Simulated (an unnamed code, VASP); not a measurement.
**Two plane-wave programs on Tl3Cl**

File INCAR:

```
SYSTEM = Tl3Cl
ALGO = Normal
EDIFF = 1E-7
ENCUT = 520
GGA = PE
ISIF = 2
ISMEAR = -1
LASPH = .TRUE.
LCHARG = .FALSE.
LREAL = .FALSE.
LWAVE = .FALSE.
NBANDS = 31
NELM = 100
PREC = Accurate
SIGMA = 0.05
```

Contents of KPOINTS:

```
k-points
0
G
  5 5 5
  0 0 0
```

File POSCAR:

```
Tl3Cl
1.0
    5.1012728620      0.0000000000      0.0000000000
    0.0000000000      5.1012728620      0.0000000000
    0.0000000000      0.0000000000      5.1012728620
Tl Cl
3 1
Direct
    0.0000000000      0.5000000000      0.5000000000
    0.5000000000      0.0000000000      0.5000000000
    0.5000000000      0.5000000000      0.0000000000
    0.0000000000      0.0000000000      0.0000000000
```

Input for the unnamed code:

```yaml
crystal:
  lattice:
    - [5.1012728620075976, 0.0, 0.0]
    - [0.0, 5.1012728620075976, 0.0]
    - [0.0, 0.0, 5.1012728620075976]
  atoms:
    - { symbol: Tl, position: [0.0, 0.5, 0.5] }
    - { symbol: Tl, position: [0.5, 0.0, 0.5] }
    - { symbol: Tl, position: [0.5, 0.5, 0.0] }
    - { symbol: Cl, position: [0.0, 0.0, 0.0] }
basis:
  ecutwfc: 450.0
kpoints:
  mp_grid:
    grid: [5, 5, 5]
hamiltonian:
  xc: pbe
scf:
  occupations:
    method: fermi_dirac
    width: 0.05
output:
  stress: true
```

The cell comes from a database or a generator and needn't be the stable form of this composition.

Alike in both runs: task single point; functional PBE; k mesh 5 × 5 × 5; occupations fermi-dirac, width 0.05 eV; no spin polarisation.

|  | VASP | unnamed code |
| --- | --- | --- |
| version | VASP 6.6.1 | unnamed code |
| potentials or method | VASP PAW PBE potentials, release 64 (Tl_d, Cl) | plane waves, PAW |
| plane-wave cutoff (eV) | 520 | 450 |
| valence electrons in the cell | 46 | 46 |

```tsv
	VASP	unnamed code	unnamed code less VASP
pressure (GPa)	-1.1	-1.1	+0.06
```

The functional is the same, so the differences come from potentials, cutoffs and numerics.

The runs have no spin-orbit coupling, so splittings on Tl are missing.
